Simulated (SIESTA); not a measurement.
The system is ZnSe2.

```
Se Zn
1.0
     6.37413    0.00000    0.00000
     0.00000    6.37413    0.00000
     0.00000    0.00000    6.37413
Se Zn
8 4
Direct
  0.39148 0.39148 0.39148
  0.60852 0.89148 0.10852
  0.10852 0.60852 0.89148
  0.89148 0.10852 0.60852
  0.60852 0.60852 0.60852
  0.39148 0.10852 0.89148
  0.89148 0.39148 0.10852
  0.10852 0.89148 0.39148
  0.00000 0.00000 0.00000
  0.00000 0.50000 0.50000
  0.50000 0.00000 0.50000
  0.50000 0.50000 0.00000
```

The cell comes from a database or a generator and needn't be the stable form of this composition.

```yaml
Program: SIESTA 5.4.2
Task: single point
Functional: PBEsol
Potentials_or_basis: PseudoDojo 0.4 standard (PBEsol files)
Basis: DZP (energy shift 0.003 Ry; two zetas on semicore shells)
Grid_cutoff: 800 Ry
Energy_shift: 0.003 Ry
k_mesh: 4 × 4 × 4
Occupations: fermi-dirac, width 0.05 eV
Spin: no spin polarisation
```

On this cell: pressure -2.6 GPa; largest force 0.794 eV/Å; band gap on the k mesh 0.83 eV, indirect (least direct gap 0.97 eV).

The same run follows on a disturbed copy (atoms moved at random, drawn with an rms of 0.05 Å):

```
Se Zn
1.0
     6.37413    0.00000    0.00000
     0.00000    6.37413    0.00000
     0.00000    0.00000    6.37413
Se Zn
8 4
Direct
  0.39035 0.39540 0.39330
  0.61490 0.88332 0.10691
  0.11092 0.61073 0.89531
  0.88640 0.10965 0.60873
  0.60860 0.60942 0.61000
  0.40212 0.10032 0.89033
  0.89271 0.39880 0.11263
  0.10351 0.89772 0.39768
  0.99868 0.99706 0.99753
  0.99348 0.50050 0.49759
  0.49704 0.00176 0.50033
  0.50311 0.49891 0.99420
```

**Question.** What changes?

**Answer.** The energy moves by +10.4 meV/atom; pressure -2.2 GPa; largest force 1.407 eV/Å; band gap on the k mesh 0.82 eV, indirect (least direct gap 0.97 eV).

Forces on the atoms (eV/Å):
```
Se  -0.491 -0.603 -0.565
Se   0.408 -0.357  0.671
Se   0.512  0.438 -0.649
Se  -0.565  0.725  0.728
Se   0.463  0.509  0.433
Se  -0.809  0.788 -0.416
Se  -0.506 -0.768  0.386
Se   0.822 -0.796 -0.820
Zn   0.084  0.098  0.061
Zn   0.119  0.085  0.145
Zn   0.006 -0.014 -0.084
Zn  -0.045 -0.106  0.110
```

Stress tensor (GPa, compression positive):
```
-2.20 -0.17 -0.14
-0.17 -2.22  0.16
-0.14  0.16 -2.19
```

Caveats: short orbitals over semicore shells can move pressures by several GPa; the valence orbitals were made in a potential fitted to the semicore shell under them, which widens gaps by tenths of an eV or more; the basis of atomic orbitals isn't converged, which shifts pressures, moduli and gaps.

A k mesh can miss the band edges.

Time and hardware: of two timed runs behind this (PBEsol single point; inputs of 12 atoms), the shorter took 2.6 min of wall time and the longer 2.8 min, on one thread of Arm Neoverse V2. Launch command of the longer: `siesta ZnSe2.fdf > ZnSe2.out 2>&1`. The hosts were shared, so the times are rough.
